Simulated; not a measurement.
The system is ZrO2.

```
CELL_PARAMETERS angstrom
5.26000 0.00000 0.00000
0.00000 5.06800 0.00000
0.00000 0.00000 5.07700
ATOMIC_POSITIONS crystal
Zr 0.53000 0.73300 0.25000
Zr 0.47000 0.26700 0.75000
Zr 0.03000 0.26700 0.25000
Zr 0.97000 0.73300 0.75000
O 0.72900 0.46300 0.50000
O 0.27100 0.53700 0.00000
O 0.22900 0.53700 0.50000
O 0.77100 0.46300 0.00000
O 0.86100 0.93200 0.39400
O 0.13900 0.06800 0.89400
O 0.36100 0.06800 0.39400
O 0.63900 0.93200 0.89400
```

Measurements of this composition are mostly on another form, of space group No. 14.

Base run:

- Program: an electronic-structure code
- Functional: RPBE
- Potentials or basis: built-in PAW
- Cutoff: 420 eV (not typed: the program's choice for these potentials)
- k mesh: 5 × 5 × 5
- Occupations: fermi-dirac, width 0.05 eV
- Spin: no spin polarisation

Its results: band gap on the k mesh 3.94 eV, indirect (least direct gap 4.12 eV); pressure 10.7 GPa; largest force 0.250 eV/Å.

Problem. The run is repeated on the same cell with these changes: functional from RPBE to PBE; cutoff from 420 eV (not typed: the program's choice for these potentials) to 600 eV. What comes out?

Solution. Band gap on the k mesh 3.89 eV, indirect (least direct gap 4.08 eV); pressure 6.2 GPa; largest force 0.237 eV/Å.

PBE binds more tightly than RPBE, so the same cell stands under less pressure.

Caveats: the PAW data sets come from PBE, with cores solved anew for the run's functional, which leaves a small shift of forces and pressure (some runs); odd divisions of the mesh miss points on the zone boundary, where band edges often lie, so the gap on the mesh can be too wide (some runs).

Wall times with 12 atoms in the input: PBE single point, 9.9 s; RPBE band structure, 27 s. They ran on 4 threads of Arm Neoverse V2. Launch command: `dft run input.yaml --threads 4 --pin off --max-ram 11264MiB --backend cpu --events-out ev --progress --plain --runs-dir out`. The times give a sense of scale, and aren't a controlled comparison. The hosts were shared, so the times are rough. The program was a development build.
